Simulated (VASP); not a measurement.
A calculation with VASP 6.6.1 of TmNiC2 (native input, structure from a POSCAR):

INCAR

```
SYSTEM = TmNiC2
PREC = Accurate ; ENCUT = 520
EDIFF = 1E-6 ; ISMEAR = 0
SIGMA = 0.05 ; LREAL = .False.
LASPH = .True. ; NELM = 100
ALGO = Normal ; ISIF = 2
LWAVE = .False. ; LCHARG = .False.
ISPIN = 2 ; MAGMOM = 2 1 0 0
LORBIT = 11 ; LMAXMIX = 6
GGA = PE ; NBANDS = 28
```

The input KPOINTS:

```
Automatic mesh
0
Gamma
  8 8 8
  0 0 0
```

Contents of POSCAR:

```
TmNiC2
1.0
    3.4936995000      0.0000000000      0.0000000000
    0.0000000000      2.2334614261      2.9674282696
    0.0000000000     -2.2334614261      2.9674282696
Tm Ni C
1 1 2
Direct
    0.0000000000      0.0032996500      0.0032996500
    0.5000000000      0.6130382800      0.6130382800
    0.5000000000      0.4564557100      0.1492043600
    0.5000000000      0.1492043600      0.4564557100
```

Potentials or basis: VASP PAW PBE potentials, release 64 (Tm_3, Ni_pv, C), 4f in core.

Launch:

```sh
$ cat potpaw_PBE.64/Tm_3/POTCAR potpaw_PBE.64/Ni_pv/POTCAR potpaw_PBE.64/C/POTCAR > POTCAR
$ mpirun -np 1 vasp_std > vasp.out
```

The cell comes from a database or a generator and needn't be the stable form of this composition.

Task: Write the same calculation in another form: ASE script, Cartesian positions.

Result: As run:

run.py

```python
from ase.calculators.vasp import Vasp
from ase.dft.bandgap import bandgap
from ase.io import read

atoms = read('TmNiC2.xyz')
atoms.set_initial_magnetic_moments([2.0, 1.0, 0.0, 0.0])
calc = Vasp(
    directory='calc',
    xc='pbe',
    pp='PBE',
    setups='materialsproject',
    prec='Accurate',
    encut=520,
    ediff=1e-06,
    ismear=0,
    sigma=0.05,
    lreal=False,
    lasph=True,
    nelm=120,
    algo='Fast',
    isif=2,
    lwave=False,
    lcharg=False,
    ispin=2,
    lorbit=11,
    lmaxmix=6,
    kpts=[8, 8, 8],
    gamma=True,
)
atoms.calc = calc

print('energy (eV):', atoms.get_potential_energy())
print('free energy (eV):', atoms.get_potential_energy(force_consistent=True))
print('forces (eV/A):')
print(atoms.get_forces())
print('stress (eV/A^3, Voigt):', atoms.get_stress())
print('Fermi level (eV):', calc.get_fermi_level())
print('moment (muB):', atoms.get_magnetic_moment())
print('site moments (muB):', atoms.get_magnetic_moments())
gap, top, bottom = bandgap(calc)
print('band gap (eV):', gap, 'from (spin, k, band)', top, 'to', bottom)
```

Contents of TmNiC2.xyz:

```xyz
4
Lattice="3.4936995000 0.0000000000 0.0000000000 0.0000000000 2.2334614261 2.9674282696 0.0000000000 -2.2334614261 2.9674282696" Properties=species:S:1:pos:R:3 pbc="T T T"
Tm     0.0000000000      0.0000000000      0.0195829494
Ni     1.7468497500      0.0000000000      3.6382942448
C      1.7468497500      0.6862340383      1.7972528135
C      1.7468497500     -0.6862340383      1.7972528135
```

Potentials or basis: VASP PAW PBE potentials, release 64 (Tm_3, Ni_pv, C), 4f in core.

The run is started by

```console
$ python run.py
```

Both were run:

|  | native input, structure from a POSCAR | ASE script, Cartesian positions |
| --- | --- | --- |
| Pressure | 3.0 GPa | 3.2 GPa |
| Largest force | 0.107 eV/Å | 0.107 eV/Å |
| Band gap on the k mesh | none (metal or under the smearing width) | none (metal or under the smearing width) |
| Net moment | 0.00 μB per cell | 0.00 μB per cell |
| Valence electrons inside the program's atomic spheres | Tm 8.65; Ni 14.72; C 2.48 | Tm 8.65; Ni 14.72; C 2.48 |

Keys that steer only the numerical path or the files written may differ.

Caveat: the magnetic or orbital state may not be the lowest; spin-orbit coupling is left out, which moves the levels of the heavy elements; the 4f electrons are frozen in the core as for a trivalent ion, so they carry no moment and show no levels.

Time and hardware: of two timed runs behind this (PBE single point; inputs of 4 atoms), the shorter needed 10 min of wall time and the longer 12 min, on one MPI rank of AMD EPYC 7571. The hosts were shared, so the times are rough.
